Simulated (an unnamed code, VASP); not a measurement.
# One calculation of MgSe, two programs

The input INCAR:

```
SYSTEM = MgSe
ALGO = Fast ; EDIFF = 1E-6
ENCUT = 520 ; GGA = PE
ISIF = 2 ; ISMEAR = 0
LASPH = .True. ; LCHARG = .False.
LREAL = .False. ; LWAVE = .False.
NELM = 100 ; PREC = Accurate
SIGMA = 0.014
```

KPOINTS

```
k-points
0
Gamma
  8 8 8
  0 0 0
```

File POSCAR:

```
MgSe
1.0
    0.0000000000      2.7255000000      2.7255000000
    2.7255000000      0.0000000000      2.7255000000
    2.7255000000      2.7255000000      0.0000000000
Se Mg
1 1
Direct
    0.5000000000      0.5000000000      0.5000000000
    0.0000000000      0.0000000000      0.0000000000
```

Contents of input.yaml:

```yaml
crystal:
  lattice:
    - [0.0, 2.7255, 2.7255]
    - [2.7255, 0.0, 2.7255]
    - [2.7255, 2.7255, 0.0]
  atoms:
    - { symbol: Se, position: [0.5, 0.5, 0.5] }
    - { symbol: Mg, position: [0.0, 0.0, 0.0] }
hamiltonian:
  xc: pbe
  pseudopotentials: { kind: paw }
kpoints:
  mp_grid: { grid: [8, 8, 8] }
scf:
  occupations: { method: gaussian, width: 0.014 }
output:
  forces: true
  stress: true
  eigenvalues: true
  write_density: true
  write_potential: true
  elf: true
  volumetric_format: npy
```

Alike in both runs: task single point; functional PBE; k mesh 8 × 8 × 8; occupations gaussian, width 0.014 eV; no spin polarisation.

|  | VASP | unnamed code |
| --- | --- | --- |
| version | VASP 6.6.1 | unnamed code |
| potentials or method | VASP PAW PBE potentials, release 64 (Se, Mg) | unnamed-code PAW |
| plane-wave cutoff (eV) | 520 | 420 |
| valence electrons in the cell | 8 | 26 |

|  | VASP | unnamed code | unnamed code less VASP |
| --- | --- | --- | --- |
| gap on the k mesh at the Fermi level (eV) | 1.80 | 1.82 | +0.024 |
| least direct gap on the mesh (eV) | 2.60 | 2.61 | +0.011 |
| pressure (GPa) | 1.9 | 2.0 | +0.15 |

The two sets of potentials don't hold the same shells in valence.

A k mesh can miss the band edges. PBE gaps usually lie below the measured ones, often by a third to a half.

Cost of the runs:

- unnamed code: 0.84 s of wall time on 2 threads of an Arm Neoverse V2, started by `dft run input.yaml --threads 2 --pin off --max-ram 5632MiB --backend cpu --events-out ev --progress --plain --runs-dir out`.

Each run was timed once on a shared host, so it is rough. A run may also have computed things that aren't shown. The unnamed code was a development build. These times show the scale of the cost.
